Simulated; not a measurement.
Input and command of a calculation (plane waves; scalar-relativistic PAW potentials unless the input names others):

```yaml
crystal:
  lattice:
    - [0.0, 0.0, -3.0006897804]
    - [-5.7746157959, 0.0, 0.0]
    - [0.0, 11.9066617747, -1.2002759122]
  atoms:
    - { symbol: Sn, position: [-0.0472226368, 0.5, 0.1183265645] }
    - { symbol: Sn, position: [-0.1525613852, 0.5, 0.3816734355] }
    - { symbol: Sn, position: [0.7525613852, 0.0, 0.6183265645] }
    - { symbol: Sn, position: [0.6472226368, 0.0, 0.8816734355] }
    - { symbol: Se, position: [-0.3566244317, 0.5, 0.8916504005] }
    - { symbol: Se, position: [-0.2433041113, 0.5, 0.6083495995] }
    - { symbol: Se, position: [0.8433041113, 0.0, 0.3916504005] }
    - { symbol: Se, position: [0.9566244317, 0.0, 0.1083495995] }
basis:
  ecutwfc: 420
kpoints:
  mp_grid: { grid: [0, 7, 4] }
hamiltonian:
  xc: pbesol
scf:
  occupations: { method: gaussian, width: 0.15 }
  max_iter: 100
output:
  forces: true
  eigenvalues: true
  stress: true
```

```bash
dft run input.yaml --threads 2 --pin off --max-ram 5120MiB --backend cpu --events-out ev --progress --plain --runs-dir out
```

What will the program do with this input?

The program refuses it, because of a mesh with a zero (kpoints.mp_grid.grid: [13, 7, 4] → [0, 7, 4]). With the sound run's settings it is accepted.

Abridged log:
```
Error: invalid value for `kpoints.mp_grid.grid`: each dimension must be in 1..=255
```